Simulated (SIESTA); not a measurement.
Crystal: NbW.

```xyz
2
Lattice="1.6174 -2.2736 0.0000 1.6174 2.2736 0.0000 0.0000 0.0000 4.5985" Properties=species:S:1:pos:R:3 pbc="T T T"
W     1.6174    0.0000    2.2992
Nb    0.0000    0.0000    0.0000
```

The cell comes from a database or a generator and needn't be the stable form of this composition.

Base run:

- Program: SIESTA 5.4.2
- Functional: LDA
- Potentials or basis: PseudoDojo 0.4 standard (LDA files)
- Basis: DZP (energy shift 0.003 Ry; two zetas on semicore shells)
- Grid cutoff: 800 Ry
- Energy shift: 0.003 Ry
- k mesh: 10 × 10 × 6
- Occupations: fermi-dirac, width 0.05 eV
- Spin: no spin polarisation

Its results: band gap on the k mesh none (metal or under the smearing width); pressure -9.1 GPa.

**Question.** The run is repeated on the same cell with these changes: functional from LDA to PBEsol; potentials or basis from PseudoDojo 0.4 standard (LDA files) to PseudoDojo 0.4 standard (PBEsol files). What comes out?

**Answer.** Band gap on the k mesh none (metal or under the smearing width); pressure -4.1 GPa.

Caveats: short orbitals over semicore shells can move pressures by several GPa; the basis of atomic orbitals isn't converged, which shifts pressures, moduli and gaps.

Not every run made on this cell is shown here.

Wall time of the runs with 2 atoms in the input: LDA band structure, 79 s on one thread of Arm Neoverse V2; PBEsol band structure, 1.7 min on one thread of Arm Neoverse V1. Launch command of the longer: `siesta < NbW.fdf > NbW.out 2>&1`. This isn't a like-for-like benchmark. The hosts were shared, so the times are rough.
